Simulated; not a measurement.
The system is YCo5.

```
Y Co
1.0
     4.94200    0.00000    0.00000
    -2.47100    4.27990    0.00000
     0.00000    0.00000    3.97600
Y Co
1 5
Direct
  0.00000 0.00000 0.00000
  0.00000 0.50000 0.50000
  0.50000 0.50000 0.50000
  0.50000 0.00000 0.50000
  0.66667 0.33333 0.00000
  0.33333 0.66667 0.00000
```

Base run:

```yaml
Program: an electronic-structure code
Functional: PBE
Potentials_or_basis: built-in PAW
Cutoff: "420 eV (not typed: the program's choice for these potentials)"
k_mesh: 6 × 6 × 7
Occupations: fermi-dirac, width 0.05 eV
Spin: collinear spin, ferrimagnetic start
Starting_moments: "[0.0, 2.0, -1.0, 2.0, -1.0, 2.0] μB"
```

Its results: band gap on the k mesh none (metal or under the smearing width); pressure -2.2 GPa.

Q: The run is repeated on the same cell with these changes: spin from collinear spin, ferrimagnetic start to no spin polarisation. What comes out?

A: Band gap on the k mesh none (metal or under the smearing width); pressure -9.1 GPa.

Caveats: the starting moments weren't kept (some runs).

Run times: of two timed runs behind this (PBE single point; inputs of 6 atoms), the shorter took 3.6 s of wall time and the longer 37 s, on 2 threads of Intel Xeon Platinum 8488C (Sapphire Rapids). The hosts were shared with other jobs. The program was a development build.
